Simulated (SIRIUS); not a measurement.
# AgI (Fm-3m) in SIRIUS: convergence with density tol

Aim: find how far density tol must go before the results for AgI settle, at PBE. This setting moves, with any that are tied to it; all else stays.

Everything below comes from runs of SIRIUS 7.10.0. Logs are shortened: lines on timing, memory, paths and dates and some standing lists are left out, and cuts for length are marked. The log counts tension as positive stress, the text compression.

### Step 1. Starting point

The structure is cubic, space group Fm-3m (No. 225). The conventional cell has a = 6.169 Å, b = 6.169 Å, c = 6.169 Å, α = 90.00°, β = 90.00°, γ = 90.00°. I (site symmetry m-3m) is surrounded by 6 Ag at 3.08 Å. Ag (site symmetry m-3m) has 6 I at 3.08 Å as nearest neighbours.

Measurements of this composition are mostly on another form, of space group No. 229.

### Step 2. With density tol 0.01

The input, sirius.json:

```json
{
  "control": {
    "processing_unit": "cpu",
    "verbosity": 2,
    "num_bands_to_print": 21,
    "print_forces": true,
    "print_stress": true
  },
  "parameters": {
    "electronic_structure_method": "pseudopotential",
    "xc_functionals": ["XC_GGA_X_PBE", "XC_GGA_C_PBE"],
    "gk_cutoff": 8.4,
    "pw_cutoff": 16.8,
    "ngridk": [8, 8, 8],
    "shiftk": [0, 0, 0],
    "smearing": "fermi_dirac",
    "smearing_width": 0.0018374661,
    "num_bands": 21,
    "num_mag_dims": 0,
    "num_dft_iter": 100,
    "energy_tol": 0.01,
    "density_tol": 0.01
  },
  "iterative_solver": {
    "type": "davidson",
    "min_tolerance": 1e-10
  },
  "mixer": {
    "type": "anderson",
    "beta": 0.7,
    "max_history": 8
  },
  "settings": {
    "tol_ne": 1e-10
  },
  "unit_cell": {
    "lattice_vectors": [
      [0.0, 5.828860231408, 5.828860231408],
      [5.828860231408, 0.0, 5.828860231408],
      [5.828860231408, 5.828860231408, 0.0]
    ],
    "atom_coordinate_units": "lattice",
    "atom_types": ["I", "Ag"],
    "atom_files": {
      "I": "I.json",
      "Ag": "Ag.json"
    },
    "atoms": {
      "I": [
        [0.5, 0.5, 0.5]
      ],
      "Ag": [
        [0.0, 0.0, 0.0]
      ]
    }
  }
}
```

Potentials or basis: in-house norm-conserving set, PBE (scalar relativistic).

Run with:

```bash
> upf_to_json I.upf
> upf_to_json Ag.upf
> OMP_NUM_THREADS=1 sirius.scf --input=sirius.json --output=out.json --task=0
```

Standard output:

```text
[... set-up lines left out ...]
[find] | SCF iteration   1 out of 100|
[find] +------------------------------+
[diagonalize] iterative solver tolerance (occupied, empty): 0.000205968 0.000205968
[diagonalize] average number of iterations: 9.06897
[... band energies of this cycle ...]
[find] Charges and magnetic moments
[find] --------------------------------------------------------------------------------
[find] total charge          : 26.000000
[find] Energy
[find] --------------------------------------------------------------------------------
[find] valence_eval_sum               :     -14.12195701
[find] <rho|V^{XC}>                   :     -22.59732069
[find] <rho|E^{XC}>                   :     -27.19220621
[find] <mag|B^{XC}>                   :       0.00000000
[find] <rho|V^{H}>                    :     112.59219733
[find] one-electron contribution      :    -104.11683366 (Ha),    -208.23366732 (Ry)
[find] hartree contribution           :      56.29609867
[find] xc contribution                :     -27.19220621
[find] ewald contribution             :     -93.05688898
[find] PAW contribution               :       0.00000000
[find] smearing (-TS)                 :      -0.00000222
[find] SCF correction                 :       0.22663901
[find] Total energy                   :    -167.84319118 (Ha),    -335.68638236 (Ry)
[find] Free energy (E-TS)             :    -167.84319340 (Ha),    -335.68638679 (Ry)
[find] band gap (eV)                  :       0.59327777
[find] Efermi                         :       0.28991301
[find] iteration : 1, RMS : 1.834361642556e-03, energy difference : -8.176515176359e-03
[find] Hartree energy of density residual : 2.016420884489e-03
[find] | SCF iteration   2 out of 100|
[diagonalize] iterative solver tolerance (occupied, empty): 0.000102984 0.000102984
[diagonalize] average number of iterations: 2.03448
[... levels, occupations and energy terms ...]
[find] Total energy                   :    -167.84403599 (Ha),    -335.68807198 (Ry)
[find] Free energy (E-TS)             :    -167.84403686 (Ha),    -335.68807372 (Ry)
[find] band gap (eV)                  :       0.69649790
[find] Efermi                         :       0.29069823
[find] iteration : 2, RMS : 4.186367791122e-04, energy difference : -8.448133602030e-04
[find] Hartree energy of density residual : 2.623973600169e-05
[find] | SCF iteration   3 out of 100|
[diagonalize] iterative solver tolerance (occupied, empty): 4.18637e-05 4.18637e-05
[diagonalize] average number of iterations: 2.31034
[find] Total energy                   :    -167.84411727 (Ha),    -335.68823453 (Ry)
[find] Free energy (E-TS)             :    -167.84411782 (Ha),    -335.68823564 (Ry)
[find] band gap (eV)                  :       0.74833708
[find] Efermi                         :       0.28902562
[find] iteration : 3, RMS : 2.148834014979e-04, energy difference : -8.127351500775e-05
[find] Hartree energy of density residual : 1.414048706759e-05
[... 162 lines left out ...]
[find] <mag|B^{XC}>                   :       0.00000000
[find] <rho|V^{H}>                    :     112.48820129
[find] one-electron contribution      :    -103.85086422 (Ha),    -207.70172843 (Ry)
[find] hartree contribution           :      56.24410064
[find] xc contribution                :     -27.18048254
[find] ewald contribution             :     -93.05688898
[find] PAW contribution               :       0.00000000
[find] smearing (-TS)                 :      -0.00000061
[find] SCF correction                 :      -0.00000120
[find] Total energy                   :    -167.84413630 (Ha),    -335.68827259 (Ry)
[find] Free energy (E-TS)             :    -167.84413691 (Ha),    -335.68827381 (Ry)
[find] band gap (eV)                  :       0.73734852
[find] Efermi                         :       0.28939636
[find] iteration : 19, RMS : 7.039000448925e-09, energy difference : -1.716671249596e-11
[find] Hartree energy of density residual : 4.504760804875e-14
[find] bands are converged : true
[find] iterative solver converged : true
[find] converged after 20 SCF iterations!
[find] Charges and magnetic moments
[find] --------------------------------------------------------------------------------
[find] total charge          : 26.000000
[find] Energy
[find] --------------------------------------------------------------------------------
[find] valence_eval_sum               :     -13.94692994
[find] <rho|V^{XC}>                   :     -22.58426702
[find] <rho|E^{XC}>                   :     -27.18048254
[find] <mag|B^{XC}>                   :       0.00000000
[find] <rho|V^{H}>                    :     112.48820129
[find] one-electron contribution      :    -103.85086422 (Ha),    -207.70172843 (Ry)
[find] hartree contribution           :      56.24410064
[find] xc contribution                :     -27.18048254
[find] ewald contribution             :     -93.05688898
[find] PAW contribution               :       0.00000000
[find] smearing (-TS)                 :      -0.00000061
[find] SCF correction                 :      -0.00000120
[find] Total energy                   :    -167.84413630 (Ha),    -335.68827259 (Ry)
[find] Free energy (E-TS)             :    -167.84413691 (Ha),    -335.68827381 (Ry)
[find] band gap (eV)                  :       0.73734852
[find] Efermi                         :       0.28939636
[ground_state] === stress tensor components [kbar] ===
[ground_state] === stress_kin ===
[ground_state] -27430.032186   -0.000000    0.000000
[ground_state]    -0.000000-27430.032186    0.000000
[ground_state]     0.000000    0.000000-27430.032186
[ground_state] === stress_har ===
[ground_state] -13926.192919   -0.000000    0.000000
[ground_state]    -0.000000-13926.192919    0.000000
[ground_state]     0.000000    0.000000-13926.192919
[ground_state] === stress_ewald ===
[ground_state] 23041.139845    0.000000   -0.000000
[ground_state]     0.00000023041.139845   -0.000000
[ground_state]    -0.000000   -0.00000023041.139845
[ground_state] === stress_vloc ===
[ground_state] 16190.252367    0.000000    0.000000
[ground_state]     0.00000016190.252367   -0.000000
[ground_state]     0.000000   -0.00000016190.252367
[ground_state] === stress_xc ===
[ground_state] -3216.170583   -0.000000    0.000000
[ground_state]    -0.000000-3216.170583    0.000000
[ground_state]     0.000000    0.000000-3216.170583
[ground_state] === stress_core ===
[ground_state]  8342.940693    0.000000   -0.000000
[ground_state]     0.000000 8342.940693   -0.000000
[ground_state]    -0.000000   -0.000000 8342.940693
[ground_state] === stress_nonloc ===
[ground_state] -3000.295614   -0.000000   -0.000000
[ground_state]    -0.000000-3000.295614    0.000000
[ground_state]    -0.000000    0.000000-3000.295614
[ground_state] === stress_us_nl ===
[ground_state] -3000.295614   -0.000000   -0.000000
[ground_state]    -0.000000-3000.295614    0.000000
[ground_state]    -0.000000    0.000000-3000.295614
[ground_state] === stress_total ===
[ground_state]     1.641602   -0.000000   -0.000000
[ground_state]    -0.000000    1.641602    0.000000
[ground_state]    -0.000000    0.000000    1.641602
[ground_state] ==== total Forces in Ha/bohr =====
[ground_state] atom:    0, force:       0.0000000      0.0000000      0.0000000
[ground_state] atom:    1, force:       0.0000000      0.0000000      0.0000000
[ground_state] ==== ultrasoft contribution from Qij =====
[ground_state] atom:    0, force:       0.0000000      0.0000000      0.0000000
[ground_state] atom:    1, force:       0.0000000      0.0000000      0.0000000
[ground_state] ==== non-local contribution from Beta-projector =====
[ground_state] atom:    0, force:       0.0000000      0.0000000      0.0000000
[ground_state] atom:    1, force:       0.0000000      0.0000000      0.0000000
[ground_state] ==== contribution from local potential =====
[ground_state] atom:    0, force:       0.0000000      0.0000000      0.0000000
[ground_state] atom:    1, force:       0.0000000      0.0000000      0.0000000
[ground_state] ==== contribution from core density =====
[ground_state] atom:    0, force:       0.0000000      0.0000000      0.0000000
[ground_state] atom:    1, force:       0.0000000      0.0000000      0.0000000
[ground_state] ==== Ewald forces from ions =====
[ground_state] atom:    0, force:       0.0000000      0.0000000      0.0000000
[ground_state] atom:    1, force:       0.0000000      0.0000000      0.0000000
[~DFT_ground_state] local op. applied: 26356
[~DFT_ground_state] evp. work count: 4945.25
[~DFT_ground_state] number of iterative solver steps: 1733
```

It took 1.7 min on 1 thread of Arm Neoverse V1, shared host; peak memory 0.43 GiB.

Results:

```yaml
Free_energy: -4567.2716 eV
Pressure: -0.2 GPa
Band_gap_on_the_k_mesh: 0.74 eV
```

### Step 3. With density tol 0.001

sirius.json, as its differences from that of step 2:

```diff
@@ -20,4 +20,4 @@
     "num_dft_iter": 100,
-    "energy_tol": 0.01,
-    "density_tol": 0.01
+    "energy_tol": 0.001,
+    "density_tol": 0.001
   },
@@ -37,6 +37,7 @@
     "lattice_vectors": [
-      [0.0, 5.828860231408, 5.828860231408],
-      [5.828860231408, 0.0, 5.828860231408],
-      [5.828860231408, 5.828860231408, 0.0]
+      [0.0, 0.707106781187, 0.707106781187],
+      [0.707106781187, 0.0, 0.707106781187],
+      [0.707106781187, 0.707106781187, 0.0]
     ],
+    "lattice_vectors_scale": 8.2432531924,
     "atom_coordinate_units": "lattice",
```

Potentials or basis: in-house norm-conserving set, PBE (scalar relativistic).

Run with:

```bash
> upf_to_json I.upf
> upf_to_json Ag.upf
> OMP_NUM_THREADS=1 sirius.scf --input=sirius.json --output=out.json --task=0
```

Wall time 96 s (1 thread of Arm Neoverse V1, shared host); peak memory 0.46 GiB.

Results:

```yaml
Free_energy: -4567.2716 eV
Pressure: -0.2 GPa
Band_gap_on_the_k_mesh: 0.74 eV
```

### Step 4. With density tol 0.0001

sirius.json, as its differences from that of step 3:

```diff
@@ -20,4 +20,4 @@
     "num_dft_iter": 100,
-    "energy_tol": 0.001,
-    "density_tol": 0.001
+    "energy_tol": 0.0001,
+    "density_tol": 0.0001
   },
@@ -37,7 +37,6 @@
     "lattice_vectors": [
-      [0.0, 0.707106781187, 0.707106781187],
-      [0.707106781187, 0.0, 0.707106781187],
-      [0.707106781187, 0.707106781187, 0.0]
+      [0.0, 5.828860231408, 5.828860231408],
+      [5.828860231408, 0.0, 5.828860231408],
+      [5.828860231408, 5.828860231408, 0.0]
     ],
-    "lattice_vectors_scale": 8.2432531924,
     "atom_coordinate_units": "lattice",
```

Run with:

```bash
> upf_to_json I.upf
> upf_to_json Ag.upf
> OMP_NUM_THREADS=1 sirius.scf --input=sirius.json --output=out.json --task=0
```

Wall time 99 s (1 thread of Arm Neoverse V1, shared host); peak memory 0.43 GiB.

Results (log left out):

- Free energy: -4567.2716 eV
- Pressure: -0.2 GPa
- Band gap on the k mesh: 0.74 eV

### Step 5. With density tol 1e-05

sirius.json, as its differences from that of step 4:

```diff
@@ -20,4 +20,4 @@
     "num_dft_iter": 100,
-    "energy_tol": 0.0001,
-    "density_tol": 0.0001
+    "energy_tol": 1e-05,
+    "density_tol": 1e-05
   },
```

Run with:

```bash
> upf_to_json I.upf
> upf_to_json Ag.upf
> OMP_NUM_THREADS=1 sirius.scf --input=sirius.json --output=out.json --task=0
```

It took 1.7 min on 1 thread of Arm Neoverse V1, shared host; peak memory 0.46 GiB.

The run converged. Its results:

* Free energy: -4567.2716 eV
* Pressure: -0.2 GPa
* Band gap on the k mesh: 0.74 eV

### Step 6. With density tol 1e-06

sirius.json, as its differences from that of step 5:

```diff
@@ -20,4 +20,4 @@
     "num_dft_iter": 100,
-    "energy_tol": 1e-05,
-    "density_tol": 1e-05
+    "energy_tol": 1e-06,
+    "density_tol": 1e-06
   },
```

Potentials or basis: in-house norm-conserving set, PBE (scalar relativistic).

Run with:

```bash
> upf_to_json I.upf
> upf_to_json Ag.upf
> OMP_NUM_THREADS=1 sirius.scf --input=sirius.json --output=out.json --task=0
```

Wall time 1.7 min (1 thread of Arm Neoverse V1, shared host); peak memory 0.43 GiB.

It converged, with:

```yaml
Free_energy: -4567.2716 eV
Pressure: -0.2 GPa
Band_gap_on_the_k_mesh: 0.74 eV
```

### Step 7. With density tol 1e-07

sirius.json, as its differences from that of step 6:

```diff
@@ -20,4 +20,4 @@
     "num_dft_iter": 100,
-    "energy_tol": 1e-06,
-    "density_tol": 1e-06
+    "energy_tol": 1e-07,
+    "density_tol": 1e-07
   },
```

Run with:

```bash
> upf_to_json I.upf
> upf_to_json Ag.upf
> OMP_NUM_THREADS=1 sirius.scf --input=sirius.json --output=out.json --task=0
```

It took 1.7 min on 1 thread of Arm Neoverse V1, shared host; peak memory 0.43 GiB.

It converged, with:

```yaml
Free_energy: -4567.2716 eV
Pressure: -0.2 GPa
Band_gap_on_the_k_mesh: 0.74 eV
```

### Step 8. Result

```
density tol  energy less the tightest run, at zero smearing (meV/atom)  SCF cycles  CPU time (s)  peak memory (GiB)
       0.01                                                       0.00          20           100               0.43
      0.001                                                       0.00          20            96               0.46
     0.0001                                                       0.00          20            99               0.43
      1e-05                                                       0.00          20           100               0.46
      1e-06                                                       0.00          20           100               0.43
      1e-07                                                       0.00          20           100               0.43
```

Against the tightest run, the energy stays within 1 meV/atom from 0.01 on. The tightest run that finished is the yardstick and may itself not be fully converged.

Caveats: spin-orbit coupling is left out, which moves the levels of the heavy elements.
